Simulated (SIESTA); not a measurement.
# NbC (Niobocarbide) under changes of volume

One of the cells (11.381 Å³/atom); the others are scaled copies at fixed shape and fractional positions:

```
Nb C
1.0
     0.00000    2.24935    2.24935
     2.24935    0.00000    2.24935
     2.24935    2.24935    0.00000
Nb C
1 1
Direct
  0.00000 0.00000 0.00000
  0.50000 0.50000 0.50000
```

| Property | Result |
| --- | --- |
| Program | SIESTA 5.4.2 |
| Functional | PBEsol |
| Potentials or basis | PseudoDojo 0.4 standard (PBEsol files) |
| Basis | DZP (energy shift 0.003 Ry; two zetas on semicore shells) |
| Grid cutoff | 800 Ry |
| Energy shift | 0.003 Ry |
| k mesh | 10 × 10 × 10 |
| Occupations | fermi-dirac, width 0.05 eV |
| Spin | no spin polarisation |

```csv
volume (Å³/atom),energy over the lowest point (meV/atom),pressure (GPa)
10.488,42.59,22.6
10.711,16.94,14.4
10.934,1.97,7.2
11.381,0.00,-5.4
11.604,?,?
11.827,29.96,-15.6
```

Problem. What does the run at 11.604 Å³/atom give?

Solution. Energy over the lowest point 11.40 meV/atom; pressure -10.8 GPa.

Worked out: A Birch-Murnaghan fit of order 3 (a polynomial in V^(-2/3)) to the other rows has its minimum at 11.18 Å³/atom with B0 = V·E''(V) = 312 GPa and B' = 3.8. It gives 11.37 meV/atom at 11.604 Å³/atom, against the run's 11.40, and -dE/dV = -10.8 GPa, against -10.8.

Energies are extrapolated to zero smearing.

Caveats: the basis of atomic orbitals isn't converged, which shifts pressures, moduli and gaps.

Cost: 6 timed runs behind this (PBEsol single point; inputs of 2 atoms) took 67 to 80 s of wall time each (median 72 s), on one thread of Intel Xeon 6975P-C (Granite Rapids). Launch command of the longest: `siesta NbC.fdf > NbC.out 2>&1`. The hosts were shared with other jobs.
